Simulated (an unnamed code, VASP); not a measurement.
CsI in VASP and in the unnamed code

```
Cs I
1.0
     5.35966    0.00000    0.00000
     0.00000    7.59806    0.00000
     0.00000    0.00000    5.65611
Cs I
2 2
Direct
  0.00000 0.00000 0.24182
  0.50000 0.50000 0.75818
  0.00000 0.50000 0.26235
  0.50000 0.00000 0.73765
```

Change from the starting cell: strain -0.030 along x and y, +0.030 along z, atoms carried along.

Alike in both runs: task single point; functional LDA; k mesh 4 × 4 × 4; occupations gaussian, width 0.05 eV; no spin polarisation.

|  | VASP | unnamed code |
| --- | --- | --- |
| version | VASP 6.6.1 | unnamed code |
| potentials or method | VASP PAW LDA potentials, release 64 (Cs_sv, I) | scalar-relativistic, plane waves, PAW |
| plane-wave cutoff (eV) | 520 | 420 |
| valence electrons in the cell | 32 | 52 |

|  | VASP | unnamed code | unnamed code less VASP |
| --- | --- | --- | --- |
| gap on the k mesh at the Fermi level (eV) | 3.57 | 3.57 | -0.005 |
| least direct gap on the mesh (eV) | 3.57 | 3.57 | -0.005 |
| pressure (GPa) | -1.0 | -1.1 | -0.03 |
| largest component of the traceless stress (GPa) | 0.30 | 0.30 | -0.004 |
| rms of the force components (eV/Å) | 0.010 | 0.010 | -0.0001 |

Atom by atom the forces differ by 0.000 eV/Å (rms over components). The two sets of potentials don't hold the same shells in valence.

Caveats: spin-orbit coupling is left out, which moves the levels of the heavy elements. A k mesh can miss the band edges.

Time and hardware:

|  | VASP | unnamed code |
| --- | --- | --- |
| wall time | not given | 5.5 s |
| run on | 1 core | 1 thread |
| processor | AMD EPYC 9R45 (Zen 5) | not recorded |
| launch command | `mpirun -np 1 vasp_std > vasp.out` | `dft run input.yaml --threads 1 --pin off --max-ram 1228MiB --backend cpu --events-out ev --progress --plain --runs-dir out` |

Each time is that of a single run on a host shared with other jobs, which can slow it. A run may also have computed things that aren't shown. The unnamed code was a development build.
